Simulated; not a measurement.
**Molecular dynamics of ZrZnN2**

input.yaml

```yaml
accuracy: low
crystal:
  lattice:
    - [-3.335056, -5.776486, 0.0]
    - [5.002584, -2.888243, 0.0]
    - [0.0, 0.0, 5.368883]
  atoms:
    - { symbol: Zr, position: [0.75, 0.5, 0.0021307] }
    - { symbol: Zn, position: [0.5, 0.6666667, 0.4500282] }
    - { symbol: "N", position: [0.5, 0.3333333, 0.2604874] }
    - { symbol: "N", position: [0.5, 0.6666667, 0.8173238] }
    - { symbol: Zr, position: [0.5, 0.0, 0.0021307] }
    - { symbol: Zn, position: [0.25, 0.1666667, 0.4500282] }
    - { symbol: "N", position: [0.25, 0.8333333, 0.2604874] }
    - { symbol: "N", position: [0.25, 0.1666667, 0.8173238] }
    - { symbol: Zr, position: [0.25, 0.5, 0.0021307] }
    - { symbol: Zn, position: [0.0, 0.6666667, 0.4500282] }
    - { symbol: "N", position: [0.0, 0.3333333, 0.2604874] }
    - { symbol: "N", position: [0.0, 0.6666667, 0.8173238] }
    - { symbol: Zr, position: [0.0, 0.0, 0.0021307] }
    - { symbol: Zn, position: [0.75, 0.1666667, 0.4500282] }
    - { symbol: "N", position: [0.75, 0.8333333, 0.2604874] }
    - { symbol: "N", position: [0.75, 0.1666667, 0.8173238] }
basis:
  ecutwfc: 420.0
kpoints:
  mp_grid: { grid: [2, 2, 2] }
hamiltonian:
  xc: pbesol
scf:
  occupations: { method: fermi_dirac, width: 0.36 }
  lower_state_search: "off"
md:
  timestep: 0.75
  n_steps: 100
  ensemble: nvt_langevin
  temperature: 4200.0
  initial_velocities: maxwell_boltzmann
  seed: 394739
  friction: 0.02
```

Command:

```bash
$ dft run input.yaml --threads 1 --pin off --max-ram 3072MiB --backend cpu --events-out ev --progress --plain --runs-dir out
```

It starts from an unrelaxed structure (largest force component 0.24 eV/Å).

Output, in part (one step line in 2):

```
md step     0: t =     0.00 fs  T =  3937.5 K  F+E_penalty+E_count = -32681.70161535 eV  E_kin = 8.143380 eV  (9 SCF iters)
md step     2: t =     1.50 fs  T =  4519.8 K  F+E_penalty+E_count = -32681.61091292 eV  E_kin = 9.347675 eV  (7 SCF iters)
md step     4: t =     3.00 fs  T =  4288.7 K  F+E_penalty+E_count = -32681.32679747 eV  E_kin = 8.869620 eV  (7 SCF iters)
md step     6: t =     4.50 fs  T =  4120.6 K  F+E_penalty+E_count = -32680.90281187 eV  E_kin = 8.521958 eV  (6 SCF iters)
md step     8: t =     6.00 fs  T =  3740.2 K  F+E_penalty+E_count = -32680.37693814 eV  E_kin = 7.735410 eV  (6 SCF iters)
md step    10: t =     7.50 fs  T =  3618.5 K  F+E_penalty+E_count = -32679.79627782 eV  E_kin = 7.483730 eV  (8 SCF iters)
md step    12: t =     9.00 fs  T =  3347.9 K  F+E_penalty+E_count = -32679.18358927 eV  E_kin = 6.923901 eV  (5 SCF iters)
md step    14: t =    10.50 fs  T =  3148.0 K  F+E_penalty+E_count = -32678.56945819 eV  E_kin = 6.510552 eV  (6 SCF iters)
md step    16: t =    12.00 fs  T =  3153.1 K  F+E_penalty+E_count = -32678.01506814 eV  E_kin = 6.521172 eV  (6 SCF iters)
md step    18: t =    13.50 fs  T =  3443.0 K  F+E_penalty+E_count = -32677.49284901 eV  E_kin = 7.120603 eV  (6 SCF iters)
md step    20: t =    15.00 fs  T =  3123.9 K  F+E_penalty+E_count = -32677.06909637 eV  E_kin = 6.460672 eV  (8 SCF iters)
md step    22: t =    16.50 fs  T =  2951.6 K  F+E_penalty+E_count = -32676.76232739 eV  E_kin = 6.104304 eV  (6 SCF iters)
md step    24: t =    18.00 fs  T =  2719.9 K  F+E_penalty+E_count = -32676.52893856 eV  E_kin = 5.625160 eV  (5 SCF iters)
md step    26: t =    19.50 fs  T =  2644.0 K  F+E_penalty+E_count = -32676.40231532 eV  E_kin = 5.468260 eV  (5 SCF iters)
md step    28: t =    21.00 fs  T =  2738.4 K  F+E_penalty+E_count = -32676.31633635 eV  E_kin = 5.663418 eV  (5 SCF iters)
md step    30: t =    22.50 fs  T =  2994.9 K  F+E_penalty+E_count = -32676.31094377 eV  E_kin = 6.193965 eV  (7 SCF iters)
md step    32: t =    24.00 fs  T =  2702.9 K  F+E_penalty+E_count = -32676.29008608 eV  E_kin = 5.590106 eV  (6 SCF iters)
md step    34: t =    25.50 fs  T =  3113.6 K  F+E_penalty+E_count = -32676.19332628 eV  E_kin = 6.439365 eV  (6 SCF iters)
md step    36: t =    27.00 fs  T =  3211.9 K  F+E_penalty+E_count = -32675.97472845 eV  E_kin = 6.642627 eV  (6 SCF iters)
md step    38: t =    28.50 fs  T =  3312.2 K  F+E_penalty+E_count = -32675.74578883 eV  E_kin = 6.850187 eV  (6 SCF iters)
md step    40: t =    30.00 fs  T =  3709.6 K  F+E_penalty+E_count = -32675.69804830 eV  E_kin = 7.671973 eV  (7 SCF iters)
md step    42: t =    31.50 fs  T =  3457.2 K  F+E_penalty+E_count = -32675.89383592 eV  E_kin = 7.149987 eV  (6 SCF iters)
md step    44: t =    33.00 fs  T =  3487.8 K  F+E_penalty+E_count = -32676.17033780 eV  E_kin = 7.213342 eV  (6 SCF iters)
md step    46: t =    34.50 fs  T =  3886.0 K  F+E_penalty+E_count = -32676.45660340 eV  E_kin = 8.036892 eV  (6 SCF iters)
md step    48: t =    36.00 fs  T =  3981.6 K  F+E_penalty+E_count = -32676.67712365 eV  E_kin = 8.234580 eV  (6 SCF iters)
md step    50: t =    37.50 fs  T =  4045.8 K  F+E_penalty+E_count = -32676.77552771 eV  E_kin = 8.367387 eV  (8 SCF iters)
md step    52: t =    39.00 fs  T =  4197.8 K  F+E_penalty+E_count = -32676.74225831 eV  E_kin = 8.681629 eV  (6 SCF iters)
md step    54: t =    40.50 fs  T =  4243.2 K  F+E_penalty+E_count = -32676.57673770 eV  E_kin = 8.775607 eV  (6 SCF iters)
md step    56: t =    42.00 fs  T =  4128.6 K  F+E_penalty+E_count = -32676.30816575 eV  E_kin = 8.538639 eV  (6 SCF iters)
md step    58: t =    43.50 fs  T =  3708.8 K  F+E_penalty+E_count = -32676.00361644 eV  E_kin = 7.670387 eV  (6 SCF iters)
md step    60: t =    45.00 fs  T =  4034.1 K  F+E_penalty+E_count = -32675.61194197 eV  E_kin = 8.343150 eV  (8 SCF iters)
md step    62: t =    46.50 fs  T =  3384.5 K  F+E_penalty+E_count = -32675.17086280 eV  E_kin = 6.999712 eV  (6 SCF iters)
md step    64: t =    48.00 fs  T =  3023.6 K  F+E_penalty+E_count = -32674.77864919 eV  E_kin = 6.253229 eV  (7 SCF iters)
md step    66: t =    49.50 fs  T =  3085.2 K  F+E_penalty+E_count = -32674.45537911 eV  E_kin = 6.380734 eV  (7 SCF iters)
md step    68: t =    51.00 fs  T =  3082.0 K  F+E_penalty+E_count = -32674.19062451 eV  E_kin = 6.374078 eV  (7 SCF iters)
md step    70: t =    52.50 fs  T =  3115.3 K  F+E_penalty+E_count = -32673.94905117 eV  E_kin = 6.442976 eV  (9 SCF iters)
md step    72: t =    54.00 fs  T =  3294.6 K  F+E_penalty+E_count = -32673.72842214 eV  E_kin = 6.813863 eV  (6 SCF iters)
md step    74: t =    55.50 fs  T =  3203.4 K  F+E_penalty+E_count = -32673.49389352 eV  E_kin = 6.625070 eV  (7 SCF iters)
md step    76: t =    57.00 fs  T =  2879.1 K  F+E_penalty+E_count = -32673.32906605 eV  E_kin = 5.954373 eV  (7 SCF iters)
md step    78: t =    58.50 fs  T =  3643.8 K  F+E_penalty+E_count = -32673.20754138 eV  E_kin = 7.535988 eV  (7 SCF iters)
md step    80: t =    60.00 fs  T =  3789.3 K  F+E_penalty+E_count = -32673.13582857 eV  E_kin = 7.836849 eV  (9 SCF iters)
md step    82: t =    61.50 fs  T =  3936.4 K  F+E_penalty+E_count = -32673.10019801 eV  E_kin = 8.141107 eV  (7 SCF iters)
md step    84: t =    63.00 fs  T =  3774.3 K  F+E_penalty+E_count = -32673.13829161 eV  E_kin = 7.805819 eV  (7 SCF iters)
md step    86: t =    64.50 fs  T =  3984.3 K  F+E_penalty+E_count = -32673.24423082 eV  E_kin = 8.240098 eV  (7 SCF iters)
md step    88: t =    66.00 fs  T =  3777.3 K  F+E_penalty+E_count = -32673.39060938 eV  E_kin = 7.812017 eV  (7 SCF iters)
md step    90: t =    67.50 fs  T =  3944.3 K  F+E_penalty+E_count = -32673.54187243 eV  E_kin = 8.157523 eV  (9 SCF iters)
md step    92: t =    69.00 fs  T =  4193.4 K  F+E_penalty+E_count = -32673.61299818 eV  E_kin = 8.672539 eV  (7 SCF iters)
md step    94: t =    70.50 fs  T =  3985.2 K  F+E_penalty+E_count = -32673.51403310 eV  E_kin = 8.241996 eV  (5 SCF iters)
md step    96: t =    72.00 fs  T =  3835.8 K  F+E_penalty+E_count = -32673.22214706 eV  E_kin = 7.932987 eV  (6 SCF iters)
md step    98: t =    73.50 fs  T =  3790.9 K  F+E_penalty+E_count = -32672.80715783 eV  E_kin = 7.840215 eV  (6 SCF iters)
md step   100: t =    75.00 fs  T =  3151.2 K  F+E_penalty+E_count = -32672.41629934 eV  E_kin = 6.517198 eV  (8 SCF iters)
```

All steps were run. The mean temperature of the second half is 13 % below the set value. A run of 0.075 ps of so small a system gives no equilibrium averages. Limits of this set-up: coarse k mesh, low accuracy level.

Mean squared displacements from the first frame to the last, about the centre of mass: Zr 0.16 Å², Zn 0.48 Å², N 0.26 Å².

Last frame:

```xyz
16
Lattice="-3.3351 -5.7765 0.0000 5.0026 -2.8882 0.0000 0.0000 0.0000 5.3689" Properties=species:S:1:pos:R:3
Zr 0.109 -5.387 0.066
Zn 1.790 -4.696 2.335
N -0.566 -3.952 1.438
N 1.494 -4.503 4.388
Zr -1.555 -2.607 0.077
Zn 0.641 -2.605 2.656
N 3.413 -4.138 1.746
N -0.216 -1.729 4.216
Zr 1.666 -2.517 -0.426
Zn 3.095 -2.576 2.402
N 1.479 -0.824 1.146
N 2.936 -1.483 4.083
Zr 0.095 0.384 0.082
Zn -1.807 -5.388 2.302
N 1.227 -7.150 1.393
N -1.551 -4.367 4.152
```

Run time: 12 min on 1 thread of Intel(R) Xeon(R) Platinum 8488C (Sapphire Rapids), on a shared host, peak memory 0.64 GiB.
